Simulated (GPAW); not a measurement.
Write an ASE script for GPAW 26.7.0 that does the following.

* Task: band structure
* Functional: PBEsol
* Potentials or basis: PAW data sets generated in the run's folder for this functional
* Cutoff: 600 eV
* Basis: pw
* k mesh: 8 × 8 × 5
* Occupations: fermi-dirac, width 0.05 eV
* Spin: no spin polarisation
* Maxiter: 150
* Band path: GMKGALHA,LM,KH
* Band points: 60

The structure of SnS2 (Berndtite-2T) lies in SnS2.xyz:

```xyz
3
Lattice="3.6390000000 0.0000000000 0.0000000000 -1.8195000000 3.1514664444 0.0000000000 0.0000000000 0.0000000000 5.8680000000" Properties=species:S:1:pos:R:3 pbc="T T T"
Sn     0.0000000000      0.0000000000      0.0000000000
S      1.8195000002      1.0504888147      4.4010000000
S     -0.0000000002      2.1009776297      1.4670000000
```

One way to write it, as run:

run.py

```python
from ase.dft.bandgap import bandgap
from ase.io import read, write
from ase.units import GPa
from gpaw import GPAW, PW, setup_paths

setup_paths.insert(0, '.')

atoms = read('SnS2.xyz')

calc = GPAW(mode=PW(600),
            xc='PBEsol',
            kpts={'size': (8, 8, 5), 'gamma': True},
            occupations={'name': 'fermi-dirac', 'width': 0.05},
            nbands=24,
            convergence={'density': 1e-05, 'energy': 1e-05},
            maxiter=150,
            txt='gpaw.txt')
atoms.calc = calc
energy = atoms.get_potential_energy()
forces = atoms.get_forces()
stress = atoms.get_stress()
calc.write('gs.gpw')
write('result.traj', atoms)
print(f'Energy: {energy:.6f} eV')
print('Forces (eV/A):')
print(forces.round(4))
print('Stress (GPa):', (stress / GPa).round(3))
print('Fermi level:', round(calc.get_fermi_level(), 4), 'eV')
print(f'Gap: {bandgap(calc)[0]:.4f} eV, direct: {bandgap(calc, direct=True)[0]:.4f} eV')

path = atoms.cell.bandpath('GMKGALHA,LM,KH', npoints=60, eps=1e-4)
bs_calc = calc.fixed_density(kpts=path, symmetry='off', nbands=38,
                             convergence={'bands': 'CBM+6.0', 'eigenstates': 1e-6}, txt='bands.txt')
bs = bs_calc.band_structure()
bs.write('bs.json')
print(f'Gap on the path: {bandgap(bs_calc)[0]:.4f} eV')
```

Potentials or basis: PAW data sets generated in the run's folder for this functional, pw.

Launch:

```bash
$ gpaw-setup -f PBEsol S Sn
$ OMP_NUM_THREADS=1 python run.py
```

Results of the run:

```
Pressure                : 0.9 GPa
Largest force           : 0.070 eV/Å
Band gap on the k mesh  : 1.38 eV, indirect (least direct gap 1.87 eV)
Band gap along the path : 1.34 eV, indirect (least direct gap 1.87 eV)
```

Caveat: spin-orbit coupling is left out, which moves the levels of the heavy elements; this functional lacks dispersion, which binds the layers, so the pressure and a relaxed spacing across them are unreliable.

It took 85 s on 1 thread of AMD EPYC 7R43 64-Core Processor (Zen 3) (shared host), peak memory 0.33 GiB.
